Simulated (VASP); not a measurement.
EuS:

```
Eu S
1.0
     0.00000    2.97850    2.97850
     2.97850    0.00000    2.97850
     2.97850    2.97850    0.00000
Eu S
1 1
Direct
  0.00000 0.00000 0.00000
  0.50000 0.50000 0.50000
```

```yaml
Program: VASP 6.6.1
Task: relaxation of cell and atoms
Functional: revPBE
Dispersion: D3(BJ)
Potentials_or_basis: VASP PAW PBE potentials, release 64 (Eu, S)
Cutoff: 600 eV
k_mesh: 8 × 8 × 8
Occupations: fermi-dirac, width 0.05 eV
Spin: collinear spin, ferromagnetic start
Starting_moments: "[7.0, 0.0] μB"
```

At the start: pressure -5.0 GPa; volume 26.42 Å³/atom.

Problem. Where does the relaxation end?

Solution. Over 3 steps the energy falls by 48.5 meV/atom and the volume is 23.62 Å³/atom (-10.6 %); space group Fm-3m (No. 225, to 0.05 Å); moment 6.96 μB per cell.

Step by step:
```csv
step,energy change (eV),largest force (eV/Å),pressure (GPa),volume (Å³)
1,0.0000,0.0000,-5.00,52.85
2,-0.0963,0.0000,0.57,46.79
3,-0.0971,0.0000,0.01,47.23
```

Final structure:
```yaml
crystal:
  lattice:
    - [0.00000, 2.86907, 2.86907]
    - [2.86907, 0.00000, 2.86907]
    - [2.86907, 2.86907, 0.00000]
  atoms:
    - { symbol: Eu, position: [0.00000, 0.00000, 0.00000] }
    - { symbol: S, position: [0.50000, 0.50000, 0.50000] }
```

Caveat: the PAW data sets were made with another functional, which shifts forces and pressure a little; the volume moved by -11 % from the deposited cell, more than functionals usually miss; a cell with one magnetic atom can't hold antiferromagnetic order, which such compounds often take; without U or exact exchange the f levels are misplaced, which can close gaps and shift moments and volumes; pairwise dispersion overbinds metals, which lowers pressure and volume.

The revPBE+D3(BJ) cell relaxation behind this (2 atoms in its input) took 5.4 min (wall time) on one MPI rank of Intel Xeon Platinum 8488C (Sapphire Rapids). The command was `mpirun -np 1 vasp_std > vasp.out`. The host was shared with other jobs.
